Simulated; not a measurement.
## InAgP₂S₆, one structure, two calculations

Cell: a Materials Project structure (computed, not necessarily an observed phase).

Space group P-31c (No. 163); a = 6.2116, c = 13.5204 Å, γ = 120.00°.

| site | Wyckoff | site symmetry | x | y | z |
| --- | --- | --- | --- | --- | --- |
| In | 2a | 3.2 | 0.0000 | 0.0000 | 0.2500 |
| Ag | 2d | 3.2 | 0.6667 | 0.3333 | 0.2500 |
| P | 4f | 3.. | 0.6667 | 0.3333 | 0.6673 |
| S | 12i | 1 | 0.9711 | 0.3166 | 0.8748 |

One atom of each set is listed.

First run. Computed with an electronic-structure code: DFT, PBE, plane waves and PAW, scalar-relativistic, 420 eV cutoff, Γ-centred 5×5×2 k-points, Fermi–Dirac smearing 0.02 eV.

```tsv
site	V_zz (10²¹ V/m²)	η
In	-2.59	0.00
Ag	-2.29	0.00
P	-0.84	0.00
S	16.58	0.45
```

Second run. The same atoms and settings, except that the functional is r2SCAN and the cutoff is 500 eV.

Task: What does the second run give?

Result: 

```tsv
site	V_zz	η	change of V_zz
In	-2.41	0.00	+0.18
Ag	-2.56	0.00	-0.27
P	-0.74	0.00	+0.10
S	16.88	0.45	+0.30
```

The largest change of V_zz is on S, from 16.58 to 16.88. In per cent, |V_zz| changes by -7 on In, +12 on Ag, -12 on P, +2 on S (all sites that start above 0.5).

For the first run: The largest force is 0.4 eV/Å, so the atoms aren't at the calculated equilibrium and relaxing them would move these values. Without spin–orbit coupling (the program notes it for Ag and In) the gradients can shift by some per cent, and by up to a factor of two, as the program warns.
For the second run: Without spin–orbit coupling (the program notes it for Ag and In) the gradients can shift by some per cent, and by up to a factor of two, as the program warns.

Cost: of two timed runs behind this (inputs of 20 atoms), the shorter took 35 s of wall time and the longer 70 s, on one thread of Arm Neoverse V2. Launch command: `dft run input.yaml --threads 1 --pin off --max-ram 2560MiB --backend cpu --events-out ev --progress --plain --runs-dir out`. The hosts were shared, and the program was a development build.
